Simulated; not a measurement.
# MgSe: the effect of functional

MgSe:

```
CELL_PARAMETERS angstrom
4.13529 0.00000 0.00000
-2.06765 3.58127 0.00000
0.00000 0.00000 6.67756
ATOMIC_POSITIONS crystal
Se 0.33333 0.66667 0.37669
Se 0.66667 0.33333 0.87669
Mg 0.33333 0.66667 0.99831
Mg 0.66667 0.33333 0.49831
```

The cell comes from a database or a generator and needn't be the stable form of this composition.

The cell isn't the ideal one: volume scaled by 0.94.

Alike in all runs:

- Program: an electronic-structure code
- Task: single point
- Potentials or basis: built-in PAW
- k mesh: 7 × 7 × 4
- Occupations: fermi-dirac, width 0.05 eV
- Spin: no spin polarisation

| functional | cutoff | gap on the mesh (eV) | pressure (GPa) | largest force (eV/Å) |
| --- | --- | --- | --- | --- |
| LDA | 420 eV (not typed: the program's choice for these potentials) | 2.67 | 1.2 | 0.01 |
| PBEsol | 420 eV (not typed: the program's choice for these potentials) | ? | ? | ? |
| r2SCAN | 500 eV (not typed: the program's choice for these potentials) | 3.65 | 3.5 | 0.01 |

Question: What does the run with functional PBEsol give?

Answer: gap on the mesh 2.78 eV; pressure 3.0 GPa; largest force 0.02 eV/Å.

Caveats: odd divisions of the mesh miss points on the zone boundary, where band edges often lie, so the gap on the mesh can be too wide; the PAW data sets come from PBE, with cores solved anew for the run's functional, which leaves a small shift of forces and pressure.

Runs at the PBE level aren't shown here.

Wall times with 4 atoms in the input: PBEsol single point, 3.3 s; LDA single point, 5.1 s; r2SCAN single point, 11 s. They ran on one thread of Intel Xeon at 2.3 GHz. Launch command: `dft run input.yaml --threads 1 --pin off --max-ram 3584MiB --backend cpu --events-out ev --progress --plain --runs-dir out`. This isn't a like-for-like benchmark. The hosts were shared, and the program was a development build.
